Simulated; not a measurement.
**HfN: convergence with smearing width**

Crystal: HfN.

```
CELL_PARAMETERS angstrom
0.00000 2.25600 2.25600
2.25600 0.00000 2.25600
2.25600 2.25600 0.00000
ATOMIC_POSITIONS crystal
Hf 0.02558 0.01152 0.98645
N 0.48681 0.50285 0.51365
```

The cell isn't the ideal one: atoms moved at random, drawn with an rms of 0.05 Å.

| Property | Result |
| --- | --- |
| Program | unnamed code |
| Task | convergence study |
| Functional | r2SCAN |
| Potentials or basis | built-in PAW earlier set |
| Cutoff | 900 eV |
| Density cutoff | 3600 eV |
| k mesh | 7 × 7 × 7 |
| Occupations | cold, width 0.3 eV |
| Spin | no spin polarisation |

These are the settings of the first run; the series varies smearing width, with any setting tied to it.

Hardware: 2 threads of Arm Neoverse V2, on a shared host.

Question: The values tried are 0.3 eV, 0.2 eV, 0.15 eV, 0.1 eV, 0.05 eV, 0.025 eV, 0.01 eV, 0.005 eV, loosest first. From which on does the largest force stay within 0.005 eV/Å of the tightest run that finished?

Answer: From 0.05 eV on.

```tsv
smearing width	energy less the tightest run, at zero smearing (meV/atom)	largest force (eV/Å)	SCF cycles	CPU time (s)	peak memory (GiB)
0.3 eV	-0.39	1.404	9	49	0.62
0.2 eV	-0.52	1.388	8	48	0.62
0.15 eV	-0.18	1.360	9	49	0.62
0.1 eV	-0.11	1.334	8	46	0.61
0.05 eV	-0.05	1.320	9	49	0.62
0.025 eV	-0.02	1.319	8	45	0.61
0.01 eV	0.00	1.319	8	45	0.61
0.005 eV	0.00	1.319	9	50	0.61
```

Against the tightest run, the energy stays within 1 meV/atom from 0.3 eV on. Narrower smearing needs a denser k mesh, so at a fixed mesh the narrowest width isn't the most accurate. The tightest run that finished is the yardstick and may itself not be fully converged.

Caveat, for the tightest run too: the PAW data sets come from PBE, with cores solved anew for the run's functional, which leaves a small shift of forces and pressure. Spin-orbit coupling is left out, which matters for the levels of Hf.
